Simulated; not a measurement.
Calculated ¹⁷O nuclear quadrupole resonance for SiO2

Cell: a COD entry (perhaps calculated rather than measured), taken as it stands.

```cif
data_SiO2
_symmetry_space_group_name_H-M 'I2_12_12_1'
_symmetry_Int_Tables_number 24
_cell_length_a 4.1154
_cell_length_b 4.4201
_cell_length_c 15.5724
_cell_angle_alpha 90.000
_cell_angle_beta 90.000
_cell_angle_gamma 90.000
loop_
_atom_site_label
_atom_site_type_symbol
_atom_site_symmetry_multiplicity
_atom_site_Wyckoff_symbol
_atom_site_fract_x
_atom_site_fract_y
_atom_site_fract_z
Si1 Si 4 c 0.0000 0.2500 0.3113
Si3 Si 4 c 0.5000 0.7500 0.0617
O5 O 8 d 0.7382 0.5694 0.1271
O9 O 4 a 0.8224 0.0000 0.2500
O11 O 4 b 0.7500 0.0531 0.5000
```

One atom of each set is listed; the run and its k-mesh use a cell of 12 atoms with edges of 8.35, 8.35, 8.35 Å.

All values are calculated (DFT, PBE, plane waves and PAW (field gradients read without the response of the frozen cores, which leaves them typically 4 to 6 % off), scalar-relativistic, 420 eV cutoff, Γ-centred 7×7×7 k-points, Fermi–Dirac smearing 0.02 eV), not measured.

¹⁷O: I = 5/2, Q = -25.58 mb (year-2017 value). Static lattice, zero field.

Question: Predict the zero-field ¹⁷O lines of each site.

Answer: For I = 5/2 and η = 0 the lines are 3|C_Q|/20 and twice that; η pulls their ratio below 2. At large η the states mix, and weaker lines appear at sums of the main ones; lines under 5 % of the strongest are left out.

```csv
site,atoms,V_zz (10²¹ V/m²),C_Q (MHz),η,line frequencies (MHz)
O5,4,9.15,-5.66,0.64,"1.17, 1.59"
O9,2,9.09,-5.62,0.55,"1.09, 1.60"
O11,2,9.28,-5.74,0.88,"1.40, 1.55, 2.95"
```

At O5 and O9 V_zz runs parallel to the line that joins its two neighbours (within 9°) in each case.

At this cell the principal stresses reach 6 GPa in size with PBE, which can matter for small gradients. The largest force is 0.6 eV/Å, so the atoms aren't at the calculated equilibrium and relaxing them would move these values.

Run time: the run behind this (12 atoms in its input) took 61 s (wall time) on one thread of Intel Xeon Platinum 8259CL (Skylake/Cascade Lake), with a peak memory of 0.59 GiB. Launch command: `dft run input.yaml --threads 1 --pin off --max-ram 3072MiB --backend cpu --events-out ev --progress --plain --runs-dir out`. The host was shared, so the time is rough. The program was a development build.
